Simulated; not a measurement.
Write the native input for the program that does the following.

```
Task                : band structure
Functional          : PBEsol
Potentials or basis : all-electron LAPW, scalar-relativistic
Cutoff              : 280 eV (chosen from the basis error)
Basis error allowed : 0.001 eV/atom
k mesh              : 9 × 9 × 9
Occupations         : fermi-dirac, width 0.05 eV
Spin                : collinear spin, ferromagnetic start
Starting moments    : [1.0, 2.0] μB
```

The system is VRu.

```
CELL_PARAMETERS angstrom
2.99000 0.00000 0.00000
0.00000 2.99000 0.00000
0.00000 0.00000 2.99000
ATOMIC_POSITIONS crystal
Ru 0.00000 0.00000 0.00000
V 0.50000 0.50000 0.50000
```

These files were run (other wordings do the same):

input.yaml

```yaml
crystal:
  lattice:
    - [2.99, 0.0, 0.0]
    - [0.0, 2.99, 0.0]
    - [0.0, 0.0, 2.99]
  atoms:
    - { symbol: Ru, position: [0.0, 0.0, 0.0], spin: 1.0 }
    - { symbol: V, position: [0.5, 0.5, 0.5], spin: 2.0 }
kpoints:
  mp_grid: { grid: [9, 9, 9] }
  band_path:
    path:
      - [0.0, 0.0, 0.0]
      - [0.0, 0.5, 0.0]
      - [0.5, 0.5, 0.0]
      - [0.0, 0.0, 0.0]
      - [0.5, 0.5, 0.5]
      - [0.0, 0.5, 0.0]
    npoints: 8
scf:
  occupations: { method: fermi_dirac, width: 0.05 }
hamiltonian:
  xc: pbesol
  pseudopotentials: { kind: all_electron, lapw: { basis_error: 0.001 } }
magnetization:
  spin_polarized: true
output:
  forces: true
  stress: true
  eigenvalues: true
```

Potentials or basis: all-electron LAPW, scalar-relativistic.

Launch:

```bash
$ dft run input.yaml --threads 2 --pin off --max-ram 6144MiB --backend cpu --events-out ev --progress --plain --runs-dir out
```

It gave:

| Item | Value |
| --- | --- |
| Pressure | -4.7 GPa |
| Band gap along the path | none (metal or under the smearing width) |
| Net moment | 0.41 μB per cell |
| Absolute moment | 0.45 μB per cell |
| Site moments | Ru -0.01; V +0.39 μB |

Run time: 20 s on 2 threads of Arm Neoverse V1, on a shared host, peak memory 0.44 GiB.
